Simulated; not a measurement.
KScO₂: consecutive steps of a trajectory

Theory: DFT PBE, scalar-relativistic, plane waves, PAW. Settings: plane waves to 420 eV, k-mesh 2×2×2 (shifted by 0.5, 0.5, 0.5 steps), Fermi–Dirac smearing 0.22 eV. The mesh is coarse. No spin polarisation.

16 atoms, starting at 1.10 times the perfect crystal's volume (space group R-3m, the cell as given, not relaxed at this level); Langevin thermostat at 2600 K (friction 0.05 fs⁻¹), fixed cell; 78 steps of 1 fs. The run is short and not equilibrated.

Positions in Å, velocities in 0.01 Å/fs, forces in eV/Å; dE is the potential energy from the first frame shown.

```xyz
16
Lattice="3.3252 5.7594 0.0000 -3.3252 5.7594 0.0000 0.0000 3.8396 6.3050" Properties=species:S:1:pos:R:3:v100:R:3:forces:R:3 pbc="T T T" time_fs=26.00 dE_eV=0.0000 T_K=2784
K    -0.0021    0.1617   -0.1133   -0.2697    0.2959    0.3168   -0.0003   -0.4255    0.2058
K    -1.7325    2.9838    0.0322   -0.5389    0.7768    0.4917   -0.4779   -0.4494    0.0650
K     1.5377    3.0490   -0.1890   -0.4515    0.2698   -0.4725    1.1156   -0.1522    0.8205
K     0.2602    5.6891    0.0441    0.8535    0.2148    0.3907   -0.5161    0.4946    0.2824
Sc   -0.0738    7.5508    3.3781   -1.0861   -0.6916    0.5748    0.8052   -0.2214   -0.2863
Sc    1.6880    4.6630    3.3407   -0.3476   -0.8865    0.5759   -1.2974    1.0675   -0.6897
Sc   -1.8477    4.7783    3.0421   -0.6504   -1.4232   -0.0335    0.8732   -1.4083    0.8941
Sc   -0.0653    1.7709    3.0266   -1.9171    0.4076    0.1754   -1.1190    1.1400    1.1284
O    -0.0721    3.8283    1.7387    0.2896   -1.4822   -1.3653   -0.2807   -0.4302    1.5841
O    -1.6753    6.6361    2.4236   -1.8412   -0.4440   -0.4190    0.5022    0.6574   -2.3566
O     1.5736    6.4841    2.2925    0.0013   -0.7181   -0.5987   -0.2616    1.2023   -1.6167
O    -0.1284    9.7061    2.2595    1.0105   -0.2143    1.6038    0.3139   -1.3471   -1.2652
O    -0.1305   11.5688    4.0985    0.3077   -0.5676    1.2394    0.8290   -1.1451    2.0441
O     1.6523    8.6044    4.1565    0.2539   -0.6992   -1.4146   -0.2187    0.5834    0.2484
O    -1.8581    8.4555    4.4656   -1.0836    2.5512    1.8375    0.8414    1.1231   -0.9164
O     0.1653    5.8601    4.4721   -0.2518    0.4576   -2.7294   -1.1087   -0.6893   -0.1416
16
Lattice="3.3252 5.7594 0.0000 -3.3252 5.7594 0.0000 0.0000 3.8396 6.3050" Properties=species:S:1:pos:R:3:v100:R:3:forces:R:3 pbc="T T T" time_fs=27.00 dE_eV=-0.0046 T_K=2790
K    -0.0006    0.1664   -0.1086    0.5529    0.6482    0.6413   -0.0087   -0.3664    0.2192
K    -1.7383    2.9903    0.0382   -0.6164    0.5160    0.7110   -0.4977   -0.4695    0.0261
K     1.5348    3.0526   -0.1950   -0.1182    0.4443   -0.7200    1.0977   -0.1963    0.8010
K     0.2662    5.6930    0.0479    0.3439    0.5744    0.3720   -0.5379    0.4913    0.2790
Sc   -0.0823    7.5437    3.3843   -0.6160   -0.7308    0.6551    0.7101   -0.1719   -0.4969
Sc    1.6825    4.6555    3.3470   -0.7511   -0.6112    0.6863   -1.1739    1.1233   -0.6924
Sc   -1.8562    4.7642    3.0408   -1.0377   -1.3909   -0.2138    1.0055   -1.1057    0.9611
Sc   -0.0836    1.7754    3.0278   -1.7489    0.4936    0.0689   -1.0147    0.9475    1.0698
O    -0.0719    3.8131    1.7267   -0.2600   -1.5547   -1.0505   -0.2596   -0.4244    1.6267
O    -1.6949    6.6307    2.4208   -2.0897   -0.6402   -0.1410    0.5940    0.7355   -2.2468
O     1.5709    6.4788    2.2885   -0.5543   -0.3370   -0.1991   -0.2143    1.2177   -1.5962
O    -0.1181    9.7049    2.2726    1.0398   -0.0377    1.0164    0.0254   -1.4473   -1.4242
O    -0.1300   11.5592    4.1102   -0.2208   -1.3658    1.1048    0.7288   -1.0551    1.9788
O     1.6545    8.6027    4.1434    0.1927    0.3538   -1.2059   -0.2320    0.5396    0.3450
O    -1.8674    8.4813    4.4832   -0.7902    2.5918    1.6863    0.8893    0.9812   -1.0004
O     0.1656    5.8646    4.4434    0.3160    0.4363   -2.9954   -1.1120   -0.7993    0.1502
16
Lattice="3.3252 5.7594 0.0000 -3.3252 5.7594 0.0000 0.0000 3.8396 6.3050" Properties=species:S:1:pos:R:3:v100:R:3:forces:R:3 pbc="T T T" time_fs=28.00 dE_eV=0.0179 T_K=2711
K     0.0054    0.1721   -0.1015    0.6578    0.4999    0.7766   -0.0270   -0.3157    0.2340
K    -1.7448    2.9924    0.0456   -0.6896   -0.0846    0.7578   -0.5151   -0.4662   -0.0250
K     1.5342    3.0573   -0.2014   -0.0017    0.4885   -0.5521    1.0812   -0.2261    0.7884
K     0.2715    5.6981    0.0509    0.7135    0.4390    0.2242   -0.5571    0.4790    0.2771
Sc   -0.0890    7.5368    3.3908   -0.7249   -0.6480    0.6433    0.6079   -0.0849   -0.7204
Sc    1.6754    4.6504    3.3547   -0.6611   -0.4064    0.8367   -1.0405    1.1410   -0.7229
Sc   -1.8668    4.7503    3.0402   -1.0842   -1.3767    0.0797    1.1836   -0.7899    1.0399
Sc   -0.1001    1.7799    3.0267   -1.5448    0.4054   -0.3023   -0.9308    0.7964    1.0252
O    -0.0727    3.7977    1.7141    0.1111   -1.5286   -1.4570   -0.2412   -0.4168    1.6591
O    -1.7175    6.6280    2.4183   -2.4131    0.1124   -0.3642    0.7201    0.7719   -2.1352
O     1.5657    6.4762    2.2848   -0.4772   -0.1869   -0.5328   -0.1618    1.2394   -1.5851
O    -0.1069    9.7050    2.2845    1.1762    0.0651    1.3692   -0.3248   -1.5600   -1.6063
O    -0.1338   11.5488    4.1225   -0.5279   -0.7021    1.3478    0.6649   -0.9433    1.9151
O     1.6546    8.6072    4.1317   -0.1744    0.5588   -1.1290   -0.2462    0.4602    0.4462
O    -1.8770    8.5081    4.4961   -1.1247    2.7751    0.8780    0.9306    0.8166   -1.0357
O     0.1711    5.8677    4.4158    0.7707    0.1883   -2.5206   -1.1440   -0.9017    0.4458
16
Lattice="3.3252 5.7594 0.0000 -3.3252 5.7594 0.0000 0.0000 3.8396 6.3050" Properties=species:S:1:pos:R:3:v100:R:3:forces:R:3 pbc="T T T" time_fs=29.00 dE_eV=0.0678 T_K=2077
K     0.0120    0.1758   -0.0941    0.6651    0.2231    0.7029   -0.0451   -0.2687    0.2471
K    -1.7522    2.9916    0.0509   -0.7909   -0.0855    0.3058   -0.5245   -0.4520   -0.0722
K     1.5333    3.0640   -0.2062   -0.1909    0.8463   -0.4090    1.0707   -0.2598    0.7726
K     0.2765    5.7022    0.0509    0.2768    0.3817   -0.2162   -0.5782    0.4715    0.2715
Sc   -0.0947    7.5306    3.3960   -0.4035   -0.5976    0.4004    0.5157    0.0152   -0.9053
Sc    1.6682    4.6461    3.3618   -0.7690   -0.4709    0.5910   -0.9170    1.1536   -0.7397
Sc   -1.8764    4.7390    3.0390   -0.8431   -0.8774   -0.3045    1.3968   -0.4583    1.1447
Sc   -0.1159    1.7836    3.0230   -1.6238    0.3173   -0.4309   -0.8705    0.6864    1.0064
O    -0.0719    3.7847    1.7020    0.0318   -1.0706   -0.9640   -0.2466   -0.4057    1.6890
O    -1.7412    6.6323    2.4164   -2.3260    0.7320   -0.0087    0.8712    0.7207   -2.0402
O     1.5606    6.4739    2.2785   -0.5382   -0.2613   -0.7245   -0.1171    1.2599   -1.5581
O    -0.0962    9.7067    2.2987    0.9657    0.2651    1.4528   -0.6884   -1.6977   -1.8296
O    -0.1375   11.5394    4.1359   -0.2258   -1.1740    1.3208    0.6075   -0.8336    1.8366
O     1.6519    8.6123    4.1214   -0.3732    0.4491   -0.9289   -0.2466    0.3800    0.5333
O    -1.8851    8.5332    4.5054   -0.4873    2.2303    0.9872    0.9644    0.6591   -1.0393
O     0.1782    5.8686    4.3932    0.6500   -0.0152   -1.9760   -1.1921   -0.9705    0.6833
16
Lattice="3.3252 5.7594 0.0000 -3.3252 5.7594 0.0000 0.0000 3.8396 6.3050" Properties=species:S:1:pos:R:3:v100:R:3:forces:R:3 pbc="T T T" time_fs=30.00 dE_eV=0.1451 T_K=2069
K     0.0207    0.1781   -0.0898    1.0699    0.2384    0.1598   -0.0723   -0.2221    0.2697
K    -1.7601    2.9897    0.0541   -0.7904   -0.2811    0.3421   -0.5316   -0.4467   -0.1094
K     1.5316    3.0743   -0.2117   -0.1494    1.2303   -0.7045    1.0641   -0.3093    0.7643
K     0.2793    5.7036    0.0507    0.2907   -0.1078    0.1837   -0.5934    0.4785    0.2619
Sc   -0.0984    7.5247    3.4013   -0.3452   -0.5691    0.6587    0.4134    0.1071   -1.0640
Sc    1.6617    4.6420    3.3678   -0.5311   -0.3419    0.6023   -0.7977    1.1551   -0.7348
Sc   -1.8848    4.7295    3.0374   -0.8250   -1.0151   -0.0151    1.6253   -0.1443    1.2721
Sc   -0.1313    1.7873    3.0191   -1.4546    0.4349   -0.3547   -0.8098    0.5804    0.9935
O    -0.0734    3.7728    1.6926   -0.3205   -1.2978   -0.9133   -0.2536   -0.4018    1.7102
O    -1.7647    6.6381    2.4173   -2.3722    0.4291    0.1935    1.0353    0.6616   -1.9753
O     1.5556    6.4705    2.2731   -0.4557   -0.4327   -0.3531   -0.0758    1.2909   -1.5282
O    -0.0880    9.7090    2.3140    0.6572    0.1910    1.6045   -1.0352   -1.8718   -2.0854
O    -0.1375   11.5255    4.1482    0.2198   -1.6067    1.1435    0.5275   -0.6918    1.7754
O     1.6489    8.6157    4.1139   -0.2226    0.2315   -0.5643   -0.2427    0.3000    0.6018
O    -1.8902    8.5538    4.5146   -0.5402    1.8934    0.8439    0.9868    0.5183   -1.0390
O     0.1849    5.8664    4.3741    0.6987   -0.4118   -1.8521   -1.2403   -1.0040    0.8873
16
Lattice="3.3252 5.7594 0.0000 -3.3252 5.7594 0.0000 0.0000 3.8396 6.3050" Properties=species:S:1:pos:R:3:v100:R:3:forces:R:3 pbc="T T T" time_fs=31.00 dE_eV=0.2153 T_K=1730
K     0.0322    0.1806   -0.0885    1.2344    0.2750    0.0864   -0.1080   -0.1842    0.3070
K    -1.7668    2.9880    0.0571   -0.5512   -0.0733    0.2580   -0.5472   -0.4469   -0.1461
K     1.5313    3.0856   -0.2176    0.1010    1.0146   -0.4775    1.0613   -0.3659    0.7611
K     0.2802    5.7013    0.0542   -0.1022   -0.3413    0.5100   -0.5997    0.4992    0.2477
Sc   -0.1014    7.5167    3.4072   -0.2465   -1.0267    0.5264    0.3218    0.1739   -1.2053
Sc    1.6565    4.6374    3.3719   -0.5171   -0.5736    0.2280   -0.6713    1.1583   -0.7134
Sc   -1.8919    4.7196    3.0379   -0.5943   -0.9799    0.1112    1.8200    0.1489    1.3828
Sc   -0.1443    1.7913    3.0159   -1.1454    0.3663   -0.2720   -0.7329    0.4739    0.9582
O    -0.0759    3.7580    1.6845   -0.1884   -1.6735   -0.7142   -0.2503   -0.3956    1.7315
O    -1.7854    6.6407    2.4157   -1.7575    0.0981   -0.5125    1.1911    0.6172   -1.8975
O     1.5511    6.4664    2.2698   -0.4584   -0.3756   -0.3051   -0.0450    1.3262   -1.4925
O    -0.0835    9.7114    2.3277    0.2353    0.2722    1.1204   -1.3135   -2.0480   -2.3249
O    -0.1326   11.5106    4.1613    0.7724   -1.3761    1.4702    0.4278   -0.5608    1.7111
O     1.6480    8.6185    4.1086    0.0436    0.3346   -0.5047   -0.2563    0.2084    0.6581
O    -1.8930    8.5726    4.5189   -0.0258    1.8520    0.0309    1.0044    0.3563   -1.0177
O     0.1922    5.8578    4.3591    0.7419   -1.3136   -1.1316   -1.3023   -0.9608    1.0399
16
Lattice="3.3252 5.7594 0.0000 -3.3252 5.7594 0.0000 0.0000 3.8396 6.3050" Properties=species:S:1:pos:R:3:v100:R:3:forces:R:3 pbc="T T T" time_fs=32.00 dE_eV=0.2443 T_K=1647
K     0.0437    0.1839   -0.0875    1.0519    0.3806    0.1237   -0.1407   -0.1580    0.3443
K    -1.7739    2.9873    0.0601   -0.8643   -0.0508    0.3286   -0.5653   -0.4450   -0.1848
K     1.5307    3.0955   -0.2227   -0.2334    0.9638   -0.5306    1.0655   -0.4114    0.7628
K     0.2804    5.6991    0.0577    0.1432   -0.1044    0.1931   -0.6063    0.5117    0.2332
Sc   -0.1032    7.5061    3.4114   -0.1164   -1.1009    0.3169    0.2397    0.2609   -1.3297
Sc    1.6507    4.6338    3.3744   -0.6430   -0.1452    0.2669   -0.5088    1.1350   -0.6896
Sc   -1.8968    4.7087    3.0389   -0.3938   -1.1865    0.0993    1.9140    0.3974    1.4480
Sc   -0.1548    1.7948    3.0126   -0.9384    0.3172   -0.3882   -0.6379    0.3930    0.9156
O    -0.0790    3.7370    1.6799   -0.4201   -2.5200   -0.2090   -0.2407   -0.3585    1.7400
O    -1.8012    6.6419    2.4095   -1.4065    0.1348   -0.7299    1.3038    0.5601   -1.7916
O     1.5462    6.4640    2.2679   -0.5083   -0.1182   -0.0812   -0.0295    1.3473   -1.4526
O    -0.0825    9.7132    2.3361   -0.0348    0.0920    0.5550   -1.4976   -2.1593   -2.4986
O    -0.1259   11.4966    4.1757    0.5555   -1.4156    1.4188    0.3356   -0.4525    1.6206
O     1.6472    8.6235    4.1035   -0.2141    0.6566   -0.5128   -0.2670    0.0942    0.7135
O    -1.8935    8.5913    4.5189   -0.0688    1.8940   -0.0277    1.0042    0.1790   -0.9725
O     0.1985    5.8474    4.3494    0.5249   -0.7640   -0.8143   -1.3690   -0.8938    1.1414
```

Question: What is the next frame? The thermostat's random kicks make it one of many possible.

Answer:
```xyz
16
Lattice="3.3252 5.7594 0.0000 -3.3252 5.7594 0.0000 0.0000 3.8396 6.3050" Properties=species:S:1:pos:R:3:v100:R:3:forces:R:3 pbc="T T T" time_fs=33.00 dE_eV=0.2557 T_K=1653
K     0.0523    0.1867   -0.0857    0.6741    0.1790    0.2302   -0.1566   -0.1345    0.3758
K    -1.7804    2.9853    0.0619   -0.4439   -0.3592    0.0344   -0.5841   -0.4318   -0.2194
K     1.5279    3.1060   -0.2266   -0.3283    1.1391   -0.2507    1.0787   -0.4626    0.7677
K     0.2830    5.6975    0.0583    0.3658   -0.2142   -0.0713   -0.6274    0.5232    0.2301
Sc   -0.1048    7.4958    3.4151   -0.2059   -0.9615    0.4210    0.1566    0.3784   -1.4693
Sc    1.6446    4.6319    3.3762   -0.5807   -0.2321    0.0997   -0.3258    1.0900   -0.6703
Sc   -1.8998    4.6975    3.0397   -0.2086   -1.0537    0.0569    1.9430    0.6279    1.4697
Sc   -0.1645    1.7982    3.0098   -0.9998    0.3675   -0.1752   -0.5085    0.3309    0.8637
O    -0.0824    3.7128    1.6781   -0.2720   -2.3173   -0.1365   -0.2315   -0.2927    1.7343
O    -1.8141    6.6423    2.3978   -1.1633   -0.0620   -1.6042    1.3677    0.4995   -1.6491
O     1.5424    6.4673    2.2699   -0.2597    0.7874    0.4722   -0.0336    1.3272   -1.4459
O    -0.0828    9.7127    2.3438   -0.0325   -0.2021    0.9847   -1.6388   -2.2203   -2.6454
O    -0.1193   11.4819    4.1904    0.7732   -1.5176    1.5135    0.2683   -0.3430    1.5281
O     1.6436    8.6300    4.0986   -0.5028    0.6425   -0.4572   -0.2491   -0.0308    0.7871
O    -1.8936    8.6114    4.5163    0.0511    2.1114   -0.4964    0.9878   -0.0142   -0.9004
O     0.2047    5.8388    4.3412    0.7215   -0.9587   -0.8250   -1.4469   -0.8472    1.2431
```

Cost: 1 run of about 9.1 core-minutes (earlier runs that led there not counted), on Arm Neoverse V2 (shared hosts).